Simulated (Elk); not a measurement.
**Momentum density of LaHg (Pm-3m)**

```xyz
2
Lattice="3.8640 0.0000 0.0000 0.0000 3.8640 0.0000 0.0000 0.0000 3.8640" Properties=species:S:1:pos:R:3 pbc="T T T"
La    1.9320    1.9320    1.9320
Hg    0.0000    0.0000    0.0000
```

The conventional cell has a = 3.864 Å, b = 3.864 Å, c = 3.864 Å, α = 90.00°, β = 90.00°, γ = 90.00°. La (atom 1) is surrounded by 8 Hg at 3.35 Å. Hg (atom 2) is surrounded by 8 La at 3.35 Å.

Computed, not measured; unless marked otherwise by PBEsol, all-electron APW+lo in Elk 11.2.3 with local patches, scalar-relativistic. k mesh 8×8×8, Fermi-Dirac smearing of 0.027 eV, RKmax 7.5. Cell and positions are as listed in the database, not relaxed.

The momentum density of the 29 electrons in bands (cores left out) is summed up to 8 bohr⁻¹ and integrated over planes: J(p) = ∬ ρ(p) d²p⊥, in electrons a cell per bohr⁻¹, impulse approximation, no correlation correction.

What are the directional profiles (Cartesian directions)?

```tsv
p (bohr⁻¹)	J[100]	J[110]	J[111]
0.00	11.609	11.868	11.840
0.25	11.209	11.160	11.222
0.50	9.823	9.614	9.499
0.75	7.242	7.454	7.458
1.00	5.473	5.464	5.516
1.25	4.109	4.145	4.204
1.50	3.079	3.047	2.978
1.75	2.263	2.271	2.247
2.00	1.689	1.695	1.704
2.25	1.259	1.237	1.251
2.50	0.878	0.896	0.894
2.75	0.643	0.644	0.656
3.00	0.475	0.466	0.456
3.25	0.333	0.336	0.330
3.50	0.246	0.248	0.251
3.75	0.195	0.191	0.192
4.00	0.152	0.151	0.151
```

How many electrons have |p| along the first direction under 4 bohr⁻¹?

Twice the area under J[100] is 27.40 (the cutoff trims the planes, and the coarse grid in p adds an error of a per cent or so) of 29; the rest lies at higher momentum, in the tails that orthogonality to the cores and any tightly bound shells give, or beyond the cutoff.

Caveats: no spin-orbit coupling on heavy atoms; this read-out of Elk was held against a second program or published values on a few crystals only; momentum cutoff trims the tails of tight shells; anisotropy of a metal carries mesh noise.

Run time: the Elk run behind this (2 atoms in its input, one SCF iteration) took 1.8 min of wall time on one thread of Arm Neoverse V1. The command was `OMP_NUM_THREADS=1 elk`. The host was shared, so the time is rough.
